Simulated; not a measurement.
Clean, relaxed (111) surface of HfN, space group Fm-3m (No. 225) (top face towards +c; atoms held fixed, by place in the list: 1, 2, 3, 4, 5, 6, 7, 8, 9, 10, 11, 12):

```
CELL_PARAMETERS angstrom
6.38781 0.00000 0.00000
-3.19391 5.53201 0.00000
0.00000 0.00000 24.82344
ATOMIC_POSITIONS crystal
N 0.16667 0.33333 0.34242
N 0.16667 0.83333 0.34242
N 0.66667 0.33333 0.34242
N 0.66667 0.83333 0.34242
Hf 0.33333 0.16667 0.39495
Hf 0.33333 0.66667 0.39495
Hf 0.83333 0.16667 0.39495
Hf 0.83333 0.66667 0.39495
N 0.50000 0.50000 0.44747
N 0.50000 0.00000 0.44747
N 0.00000 0.50000 0.44747
N 0.00000 0.00000 0.44747
Hf 0.66667 0.33333 0.50091
Hf 0.66667 0.83333 0.50091
Hf 0.16667 0.33333 0.50091
Hf 0.16667 0.83333 0.50091
N 0.83333 0.66667 0.54906
N 0.83333 0.16667 0.54906
N 0.33333 0.66667 0.54906
N 0.33333 0.16667 0.54906
Hf 0.00000 0.50000 0.61565
Hf 0.00000 0.00000 0.61565
Hf 0.50000 0.50000 0.61565
Hf 0.50000 0.00000 0.61565
N 0.16667 0.83333 0.64771
N 0.16667 0.33333 0.64771
N 0.66667 0.83333 0.64771
N 0.66667 0.33333 0.64771
```

Computed with DFT PBE+D3(BJ), scalar-relativistic, plane waves, PAW. Settings: cutoff 420 eV, Γ-centred mesh 6×6×1 on the computed 28-atom cell, Gaussian smearing of 0.10 eV; no spin polarisation. The cell repeats along c with a dipole correction in the vacuum.

With the adsorbate the run is spin-polarised, so any moments that the slab's own atoms take up count into E_ads.

W (atom) is adsorbed on the top face, one adsorbate per 35.3 Å², and relaxed from 2 starting sites (fractions of a and b). E_ads counts from the clean slab and the free adsorbate (spin-polarised where it has unpaired electrons); negative means bound. Heights count from the highest slab atom after relaxation. Δφ is the top face's. Δp counts per cell along +c. Bonded neighbours lie within 1.25 times the sum of covalent radii (1.35 for H) and, on that scale, within 12 % of the closest. With the adsorbate the cell is lengthened along c to keep the vacuum.

```tsv
start	ends at	E_ads (eV)	height (Å)	shortest contact	Δφ (eV)	Δp (e·Å)
top (N) at (0.17, 0.83)	(0.17, 0.83), 1 bonded neighbour (N)	-2.95	1.93	W–N 1.93 Å	-2.61	+0.518
hollow (Hf-N) at (0.83, 0.67)	(0.83, 0.67), 6 bonded neighbours (Hf and N)	-7.22	0.70	W–N 1.92 Å	-2.08	+0.420
```

Among the sites tried, the lowest end comes from the hollow (Hf-N) at (0.83, 0.67) start; other sites may lie lower.

Each end is the local minimum or symmetric point that its start leads to. The slab is only 7.8 Å thick, so the energies aren't converged with thickness.

The ends differ in their magnetic moment (5.3, 0.0 μB a cell), so part of the order can come from the spin state that each run reached.

An atom lies near a switch of its D3 coefficient C6 between reference coordination numbers, so the dispersion energy changes steeply there and can make or shift the minimum. Semilocal functionals without U can misjudge the magnetic state of such a slab.

Cost: 3 runs of about 5.7 core-hours in all, on Intel Xeon Platinum 8375C (Ice Lake) (shared hosts).